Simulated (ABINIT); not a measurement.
# Ge2Mo (I4/mmm) in ABINIT: single point with PBEsol

Aim: the single point of Ge2Mo with PBEsol.

Program: ABINIT 10.8.3 (patched build). These are calculated values, not measurements. Logs are shortened: lines on timing, memory, paths and dates and some standing lists are left out, and cuts for length are marked. The log counts tension as positive stress, the text compression.

## Step 1: The structure

The structure is tetragonal, space group I4/mmm (No. 139). Conventional cell: a = 3.320 Å, b = 3.320 Å, c = 8.186 Å, α = 90.00°, β = 90.00°, γ = 90.00°. Around Mo (site symmetry 4/mmm) lie 10 Ge at 2.70 to 2.77 Å. Ge (site symmetry 4mm) is surrounded by 5 Ge at 2.65 to 2.76 Å and 5 Mo at 2.70 to 2.77 Å.

The cell comes from a database or a generator and needn't be the stable form of this composition.

## Step 2: Single point, PBEsol

run.abi

```
# Pseudopotentials
pp_dirpath "./"
pseudos "Mo.upf, Ge.upf"

# Structure
acell 8.9170331393 8.9170331393 8.9170331393
rprim
    -0.3518129415     0.3518129415     0.8674418184
     0.3518129415    -0.3518129415     0.8674418184
     0.3518129415     0.3518129415    -0.8674418184
ntypat 2
znucl 42 32
natom 3
typat 1 2 2
xred
     0.0000000000     0.0000000000     0.0000000000
     0.3383257100     0.3383257100     0.0000000000
     0.6616742900     0.6616742900     0.0000000000

# Plane-wave basis
ecut 36.0

# k points
kptopt 1
ngkpt 8 8 8
nshiftk 1
shiftk 0.0 0.0 0.0

# Exchange and correlation
ixc -116133

# Bands and occupations
nband 26
occopt 3
tsmear 0.00183747

# SCF cycle
nstep 100
tolvrs 1.0e-10

# Output
iomode 3
prtwf 0
prteig 0
prtebands 0
enunit 1
prtden 1
prtvha 1
prtvclmb 1
prtpot 1
prtelf 1
```

Potentials or basis: PseudoDojo NC SR PBEsol v0.4.1 standard.

The run is started by

```bash
mpirun --bind-to none -np 4 abinit run.abi > log 2>&1
```

run.abo:

```text
.Version 10.8.3 of ABINIT
 Symmetries : space group I4/m m m (#139); Bravais tI (body-center tetrag.)
================================================================================
 Values of the parameters that define the memory need of the present run
     intxc =       0    ionmov =       0      iscf =       7    lmnmax =       6
     lnmax =       6     mgfft =      50  mpssoang =       3    mqgrid =    3001
     natom =       3  nloc_mem =       1    nspden =       1   nspinor =       1
    nsppol =       1      nsym =      16    n1xccc =    2501    ntypat =       2
    occopt =       3   xclevel =       2
       mpw =        3170          nfft =      125000          nkpt =          59
================================================================================
================================================================================

--------------------------------------------------------------------------------
------------- Echo of variables that govern the present computation ------------
--------------------------------------------------------------------------------
 -outvars: echo values of preprocessed input variables --------
            acell      8.9170331393E+00  8.9170331393E+00  8.9170331393E+00 Bohr
              amu      9.59400000E+01  7.26100000E+01
             ecut      3.60000000E+01 Hartree
           enunit           1
                       outvar_i_n : Printing only first  50 k-points.
              ixc     -116133
                       outvar_i_n : Printing only first  50 k-points.
         kptrlatt        8    0    0      0    8    0      0    0    8
          kptrlen      5.01940425E+01
            natom           3
            nband          26
            ngfft          50      50      50
             nkpt          59
            nstep         100
             nsym          16
           ntypat           2
                       prtocc : prtvol=0, do not print more k-points.
           occopt           3
        prtebands           0
           prteig           0
           prtelf           1
           prtpot           1
         prtvclmb           1
           prtvha           1
            prtwf           0
            rprim     -3.5181294150E-01  3.5181294150E-01  8.6744181840E-01
                       3.5181294150E-01 -3.5181294150E-01  8.6744181840E-01
                       3.5181294150E-01  3.5181294150E-01 -8.6744181840E-01
          spgroup         139
           tolvrs      1.00000000E-10
           tsmear      1.83747000E-03 Hartree
            typat      1  2  2
                       outvars : Printing only first  50 k-points.
           xangst      0.0000000000E+00  0.0000000000E+00  0.0000000000E+00
                      -1.4413703710E-17 -3.0814762125E-17  2.7696625966E+00
                      -5.2427899659E-17 -3.6026841244E-17  5.4167167258E+00
            xcart      0.0000000000E+00  0.0000000000E+00  0.0000000000E+00
                      -2.7237952472E-17 -5.8231461051E-17  5.2339037687E+00
[... 123 lines left out ...]

 Mean square residual over all n,k,spin=   23.841E-07; max=  58.586E-05
 reduced coordinates (array xred) for    3 atoms
       0.000000000000      0.000000000000      0.000000000000
       0.338325710000      0.338325710000     -0.000000000000
       0.661674290000      0.661674290000     -0.000000000000
 rms dE/dt=  5.1255E-03; max dE/dt=  6.2774E-03; dE/dt below (all hartree)
    1       0.000000000000      0.000000000000      0.000000000000
    2       0.006277370830      0.006277370830     -0.006277370830
    3      -0.006277370830     -0.006277370830      0.006277370830

 cartesian coordinates (angstrom) at end:
    1      0.00000000000000     0.00000000000000     0.00000000000000
    2     -0.00000000000000    -0.00000000000000     2.76966259658824
    3     -0.00000000000000    -0.00000000000000     5.41671672583524

 cartesian forces (hartree/bohr) at end:
    1      0.00000000000000     0.00000000000000    -0.00000000000000
    2      0.00000000000000    -0.00000000000000    -0.00081155330208
    3     -0.00000000000000     0.00000000000000     0.00081155330208
 frms,max,avg= 3.8256990E-04 8.1155330E-04   0.000E+00  0.000E+00  0.000E+00 h/b

 cartesian forces (eV/Angstrom) at end:
    1      0.00000000000000     0.00000000000000    -0.00000000000000
    2      0.00000000000000    -0.00000000000000    -0.04173174868872
    3     -0.00000000000000     0.00000000000000     0.04173174868872
 frms,max,avg= 1.9672535E-02 4.1731749E-02   0.000E+00  0.000E+00  0.000E+00 e/A
 length scales=  8.917033139300  8.917033139300  8.917033139300 bohr
              =  4.718690722983  4.718690722983  4.718690722983 angstroms
 Fermi (or HOMO) energy (eV) =  10.98742   Average Vxc (eV)= -13.18597
 Eigenvalues (   eV  ) for nkpt=  59  k points:
 kpt#   1, nband= 26, wtk=  0.00195, kpt=  0.0000  0.0000  0.0000 (reduced coord)
 -49.74225  -23.88603  -23.83986  -23.83986  -13.68360  -13.68137  -13.67399  -13.64280
 -13.64280  -13.60971  -13.60273  -13.60273  -13.59538  -13.55089   -2.50802    5.09701
   6.37521    8.39926    8.70770    8.70770   11.43157   13.80902   14.62125   14.64075
  14.64076   15.92639
 prteigrs : prtvol=0 or 1, do not print more k-points.

--- !EnergyTerms
iteration_state     : {dtset: 1, }
comment             : Components of total free energy in Hartree
kinetic             :  1.56685402897743E+02
hartree             :  4.83003165781629E+01
xc                  : -5.35806969420870E+01
Ewald energy        : -1.81689554820448E+02
psp_core            :  1.07152146304616E+01
local_psp           : -1.43111296559629E+02
non_local_psp       : -8.60245261544339E+01
internal            : -2.48705140370230E+02
'-kT*entropy'       : -1.77121713399316E-04
total_energy        : -2.48705317491944E+02
total_energy_eV     : -6.76761645570261E+03
band_energy         : -1.56829203720011E+01
...

 Cartesian components of stress tensor (hartree/bohr^3)
  sigma(1 1)=  1.28428614E-04  sigma(3 2)=  0.00000000E+00
  sigma(2 2)=  1.28428614E-04  sigma(3 1)=  0.00000000E+00
  sigma(3 3)=  7.15681374E-05  sigma(2 1)=  0.00000000E+00

-Cartesian components of stress tensor (GPa)         [Pressure= -3.2209E+00 GPa]
- sigma(1 1)=  3.77850028E+00  sigma(3 2)=  0.00000000E+00
- sigma(2 2)=  3.77850028E+00  sigma(3 1)=  0.00000000E+00
- sigma(3 3)=  2.10560730E+00  sigma(2 1)=  0.00000000E+00

== END DATASET(S) ==============================================================
================================================================================

 -outvars: echo values of variables after computation  --------
            acell      8.9170331393E+00  8.9170331393E+00  8.9170331393E+00 Bohr
           etotal     -2.4870531749E+02
            fcart      4.6080461306E-20  4.6080461306E-20 -0.0000000000E+00
                       5.3957417025E-20 -1.6288301747E-19 -8.1155330208E-04
                      -1.0003787833E-19  1.1680255617E-19  8.1155330208E-04
            rprim     -3.5181294150E-01  3.5181294150E-01  8.6744181840E-01
                       3.5181294150E-01 -3.5181294150E-01  8.6744181840E-01
                       3.5181294150E-01  3.5181294150E-01 -8.6744181840E-01
           strten      1.2842861423E-04  1.2842861423E-04  7.1568137362E-05
                       0.0000000000E+00  0.0000000000E+00  0.0000000000E+00
           xangst      0.0000000000E+00  0.0000000000E+00  0.0000000000E+00
                      -1.4413703710E-17 -3.0814762125E-17  2.7696625966E+00
                      -5.2427899659E-17 -3.6026841244E-17  5.4167167258E+00
             xred      0.0000000000E+00  0.0000000000E+00  0.0000000000E+00
                       3.3832571000E-01  3.3832571000E-01 -1.3622240284E-17
                       6.6167429000E-01  6.6167429000E-01 -2.6641446103E-17
 Calculation completed.
```

Wall time 58 s (4 MPI ranks of Arm Neoverse V2, shared host); peak memory 0.44 GiB.

Results:

| Item | Value |
| --- | --- |
| Free energy | -6767.6165 eV |
| Pressure | -3.2 GPa |
| Largest force | 0.042 eV/Å |
| Band gap on the k mesh | none (metal or under the smearing width) |
| Valence electrons inside the program's atomic spheres | Mo 10.55; Ge 11.56 |

Forces on the atoms (eV/Å):
```
Mo   0.000  0.000  0.000
Ge   0.000  0.000 -0.042
Ge   0.000  0.000  0.042
```
